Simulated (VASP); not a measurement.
The system is ZrO2.

```
Zr O
1.0
     5.26000    0.00000    0.00000
     0.00000    5.06800    0.00000
     0.00000    0.00000    5.07700
Zr O
4 8
Direct
  0.53000 0.73300 0.25000
  0.47000 0.26700 0.75000
  0.03000 0.26700 0.25000
  0.97000 0.73300 0.75000
  0.72900 0.46300 0.50000
  0.27100 0.53700 0.00000
  0.22900 0.53700 0.50000
  0.77100 0.46300 0.00000
  0.86100 0.93200 0.39400
  0.13900 0.06800 0.89400
  0.36100 0.06800 0.39400
  0.63900 0.93200 0.89400
```

Measurements of this composition are mostly on another form, of space group No. 14.

Base run:

| Property | Result |
| --- | --- |
| Program | VASP 6.6.1 |
| Functional | PBE |
| Potentials or basis | VASP PAW PBE potentials, release 64 (Zr_sv, O) |
| Cutoff | 520 eV |
| k mesh | 4 × 4 × 4 |
| Occupations | fermi-dirac, width 0.05 eV |
| Spin | no spin polarisation |

Its results: band gap on the k mesh 3.87 eV, indirect (least direct gap 4.00 eV); pressure 6.5 GPa; largest force 0.233 eV/Å.

Task: The run is repeated on the same cell with these changes: hubbard terms from none to Zr d U = 8 eV. What comes out?

Result: Band gap on the k mesh 5.18 eV, indirect (least direct gap 5.47 eV); pressure 25.9 GPa; largest force 0.701 eV/Å.

The U term pushes filled and empty states of the shell apart.

Not every run made on this cell is shown here.

Wall-clock times with 12 atoms in the input: PBE+U single point, 2.2 min on one MPI rank of Intel Xeon 6975P-C (Granite Rapids); PBE band structure, 18 min on one MPI rank of Intel Xeon Platinum 8488C (Sapphire Rapids). Launch command: `mpirun -np 1 vasp_std > vasp.out`. Each time covers all that its run computed. The hosts were shared with other jobs.
